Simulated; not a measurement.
## TiAs (P6_3/mmc), generalised stacking fault

Level of theory: DFT PBEsol, scalar-relativistic, plane waves, PAW. Cutoff 420 eV, Γ-centred 13×8×4 k-points, Gaussian smearing of 0.15 eV. No spin polarisation. Energies are free energies at this smearing, counted from the undisturbed cell; pressure is positive in compression.

The undisturbed cell (relaxed at this level; it needn't be the usual structure):

```
Ti As
1.0
     1.80180   -3.12082    0.00000
     0.00000    0.00000   -6.07771
    10.81082    6.24163    0.00000
Ti As
8 8
Direct
  0.00000 0.50000 0.87500
  0.50000 0.50000 0.12500
  0.00000 0.50000 0.37500
  0.50000 0.50000 0.62500
  0.00000 0.00000 0.87500
  0.50000 0.00000 0.12500
  0.00000 0.00000 0.37500
  0.50000 0.00000 0.62500
  0.00000 0.25000 0.04167
  0.50000 0.25000 0.29167
  0.00000 0.25000 0.54167
  0.50000 0.25000 0.79167
  0.50000 0.75000 0.95833
  0.00000 0.75000 0.20833
  0.50000 0.75000 0.45833
  0.00000 0.75000 0.70833
```

The cut lies on the cell's a–b face, a (1 0 0) plane (indices in the standard cell, whose axes needn't be the Cartesian ones shown) of area 21.90 Å², between layers 1.04 Å apart. Vector c is tilted by f times 0·a + 1·b (length 6.078 Å) with the atoms' Cartesian places fixed: one unrelaxed fault a cell. The cell is metallic on the mesh throughout.

Q: Over the sampled range (0.0000 to 0.5000), is the undisturbed cell the lowest point?

A: Yes, every other sampled point lies higher.

The scan:

```tsv
f	γ (mJ/m²)
0.0000	0
0.0833	748
0.1667	2579
0.2500	4015
0.3333	4344
0.5000	4542
```

Cost: 6 runs of about 21 core-minutes in all, on AMD EPYC 7B13 (Zen 3) (shared hosts).